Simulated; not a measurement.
CH3 on a (100) slab of GaN (P6_3mc (No. 186)), 6 planes, outer planes GaN (top) and GaN (bottom), its top face closed with OH (H on the anions), its bottom face closed with H, 1 a cell of 33.3 Å², relaxed and still whole (its atoms last):

```
CELL_PARAMETERS angstrom
6.39313 0.00000 0.00000
0.00000 5.20857 0.00000
0.00000 0.00000 28.49895
ATOMIC_POSITIONS crystal
Ga 0.50000 0.00081 0.33208
Ga 0.00000 0.00081 0.33208
N 0.50000 0.62419 0.33208
N 0.00000 0.62419 0.33208
Ga 0.75000 0.50081 0.36445
Ga 0.25000 0.50081 0.36445
N 0.75000 0.12419 0.36445
N 0.25000 0.12419 0.36445
Ga 0.75000 0.00081 0.42921
Ga 0.25000 0.00081 0.42921
N 0.75000 0.62419 0.42921
N 0.25000 0.62419 0.42921
Ga 0.00010 0.49924 0.46173
Ga 0.49997 0.49980 0.46221
N 0.99996 0.12322 0.46205
N 0.50004 0.12316 0.46228
Ga 0.00032 0.99686 0.52638
Ga 0.49982 0.99763 0.52672
N 0.00025 0.62324 0.52593
N 0.50031 0.62324 0.52718
Ga 0.24921 0.50688 0.56033
Ga 0.75253 0.50478 0.55965
N 0.24958 0.12983 0.55763
N 0.75030 0.12868 0.55770
H 0.50003 0.09692 0.27951
H 0.99998 0.09698 0.27951
H 0.49999 0.55736 0.29828
H 0.00001 0.55715 0.29829
O 0.24650 0.64611 0.61972
O 0.79165 0.64364 0.61879
H 0.10039 0.64333 0.63041
H 0.68093 0.59446 0.64031
H 0.25052 0.05062 0.59081
H 0.75003 0.05372 0.59122
C 0.51398 0.14812 0.67121
H 0.44326 0.96660 0.66082
H 0.67077 0.15023 0.68599
H 0.42179 0.32368 0.66937
```

Method: DFT PBE+D3(BJ), scalar-relativistic, plane waves, PAW. Plane waves to 420 eV, a k mesh through Γ of 3×3×1 on the computed 38-atom cell and Gaussian smearing (0.05 eV); collinear spin. The cell repeats along c with a dipole correction in the vacuum.

It binds with 0.27 eV a molecule against the clean slab and the free molecule (no zero-point or thermal terms); its shortest contact is H–H 2.33 Å. Take first-order desorption with no barrier to adsorption, no reaction on the face and an assumed prefactor of 10^13 s⁻¹.

Question: How long does a molecule stay at 400 K?

Answer: τ = ν⁻¹·exp(E/k_BT) with k_BT = 0.0345 eV: E/k_BT = 7.8, so τ ≈ 3×10^-10 s. At about one hit a site a second (10⁻⁶ mbar) the coverage is near τ × 1 s⁻¹, so a layer needs more than atmospheric pressure.

Question: Where does its peak lie in a desorption experiment heated at 5 K/s?

Answer: The peak obeys E/(k_B·T_p²) = (ν/β)·exp(−E/k_BT_p). Solving gives T_p ≈ 106 K (E/k_BT_p = 29.6). An error of 0.1 eV in E moves it by about 39 K, and larger molecules have larger prefactors, which lowers it.

Question: Is this physisorption or chemisorption?

Answer: The tightest contact, C–Ga 3.99 Å, is 2.01 times the sum of covalent radii, and deformation and lateral interaction add up to +0.03 eV; under 0.01 e cross the plane between them. This is physisorption.

Wall time of the runs, where recorded: PBE+D3(BJ) cell relaxation (4 atoms), 4.7 s on 8 threads; PBE+D3(BJ) single point (3 runs, 4 to 38 atoms), 3.6 to 56 s each on 8 threads; PBE+D3(BJ) relaxation (4 runs, 4 to 38 atoms), 80 s to 37 min each on 1 to 8 threads. They ran on various Arm Neoverse and Intel Xeon processors (where recorded). Launch command of the longest: `dft run input.yaml --threads 8 --pin off --max-ram 20480MiB --backend cpu --events-out ev --progress --plain --runs-dir out`. This isn't a like-for-like benchmark. Some hosts were shared, and the program was a development build.
